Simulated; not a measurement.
The system is TaF3.

```xyz
4
Lattice="3.9012 0.0000 0.0000 0.0000 3.9012 0.0000 0.0000 0.0000 3.9012" Properties=species:S:1:pos:R:3 pbc="T T T"
Ta    0.0000    0.0000    0.0000
F     0.0000    0.0000    1.9506
F     0.0000    1.9506    0.0000
F     1.9506    0.0000    0.0000
```

```yaml
Program: an electronic-structure code
Task: relaxation of cell and atoms
Functional: PBE
Potentials_or_basis: built-in PAW
Cutoff: "420 eV (not typed: the program's choice for these potentials)"
k_mesh: 7 × 7 × 7
Occupations: fermi-dirac, width 0.05 eV
Spin: no spin polarisation
```

At the start: volume 14.84 Å³/atom.

**Question.** Where does the relaxation end?

**Answer.** It ends after 10 steps and the volume is 17.55 Å³/atom (+18.3 %); space group Pm-3m (No. 221, to 0.05 Å).

Step by step:
| step | energy change (eV) | largest force (eV/Å) | volume (Å³) |
| --- | --- | --- | --- |
| 1 | 0.0000 | 0.0000 | 59.37 |
| 2 | -0.6465 | 0.0000 | 67.82 |
| 3 | -0.6504 | 0.0000 | 68.70 |
| 4 | -0.6501 | 0.0000 | 68.86 |
| 5 | -0.7367 | 0.0000 | 68.86 |
| 6 | -0.7414 | 0.0000 | 69.95 |
| 7 | -0.7408 | 0.0000 | 70.18 |
| 8 | -0.7454 | 0.0000 | 70.18 |
| 9 | -0.7453 | 0.0000 | 70.22 |
| 10 | -0.7454 | 0.0000 | 70.22 |

Final structure:
```cif
data_structure
_symmetry_space_group_name_H-M 'P 1'
_symmetry_Int_Tables_number 1
_cell_length_a 4.1255
_cell_length_b 4.1255
_cell_length_c 4.1255
_cell_angle_alpha 90.000
_cell_angle_beta 90.000
_cell_angle_gamma 90.000
_cell_volume 70.22
loop_
_atom_site_label
_atom_site_type_symbol
_atom_site_fract_x
_atom_site_fract_y
_atom_site_fract_z
_atom_site_occupancy
Ta1 Ta 0.00000 0.00000 0.00000 1
F1 F 0.00000 0.00000 0.50000 1
F2 F 0.00000 0.50000 0.00000 1
F3 F 0.50000 0.00000 0.00000 1
```

Caveat: the volume moved by over 15 %; the plane-wave basis is chosen anew once the cell has moved, so the energies of steps on either side of that aren't comparable; the pressure holds a Pulay correction of +0.5 GPa for the finite cutoff.

The PBE cell relaxation behind this (4 atoms in its input) took 13 s on 2 threads of Arm Neoverse V1, with a peak memory of 0.33 GiB. The command was `dft run input.yaml --threads 2 --pin off --max-ram 5632MiB --backend cpu --events-out ev --progress --plain --runs-dir out`. The host was shared, and the program was a development build.
